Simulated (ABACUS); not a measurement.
GdMg:

```
Gd Mg
1.0
     3.82400    0.00000    0.00000
     0.00000    3.82400    0.00000
     0.00000    0.00000    3.82400
Gd Mg
1 1
Direct
  0.00000 0.00000 0.00000
  0.50000 0.50000 0.50000
```

| Quantity | Value |
| --- | --- |
| Program | ABACUS 3.10.1 |
| Task | single point |
| Functional | PBE |
| Potentials or basis | PseudoDojo NC SR 0.4.1 PBE standard, lanthanides 3+ (f in core) |
| Cutoff | 1143 eV |
| Density cutoff | 4572 eV |
| Basis | plane waves |
| k mesh | 7 × 7 × 7 |
| Occupations | fermi-dirac, width 0.05 eV |
| Spin | collinear spin, ferromagnetic start |
| Starting moments | [1.0, 1.0] μB |

On this cell: largest force zero by symmetry; net moment 0.00 μB per cell; band gap on the k mesh none (metal or under the smearing width).

The same run follows on a disturbed copy (atoms moved at random, drawn with an rms of 0.05 Å):

```
Gd Mg
1.0
     3.82400    0.00000    0.00000
     0.00000    3.82400    0.00000
     0.00000    0.00000    3.82400
Gd Mg
1 1
Direct
  0.01246 0.00409 0.99945
  0.50547 0.49241 0.50626
```

Question: What does the disturbed cell give?

Answer: The energy (extrapolated to zero smearing) moves by +2.8 meV/atom; largest force 0.196 eV/Å; net moment 0.00 μB per cell; band gap on the k mesh none (metal or under the smearing width).

Forces on the atoms (eV/Å):
```
Gd  -0.094 -0.150  0.086
Mg   0.094  0.150 -0.086
```

Caveats: all typed moments are zero, and the program then starts from 1 μB on every atom; spin-orbit coupling is left out, which moves the levels of the heavy elements; the 4f electrons are frozen in the core as for a trivalent ion, so they carry no moment and show no levels.

Timing: of two timed runs behind this (PBE single point; inputs of 2 atoms), the shorter took 12 s of wall time and the longer 92 s, on 4 MPI ranks of Intel Xeon Platinum 8488C (Sapphire Rapids). Launch command: `OMP_NUM_THREADS=1 mpirun -np 4 abacus > log`. The hosts were shared, so the times are rough.
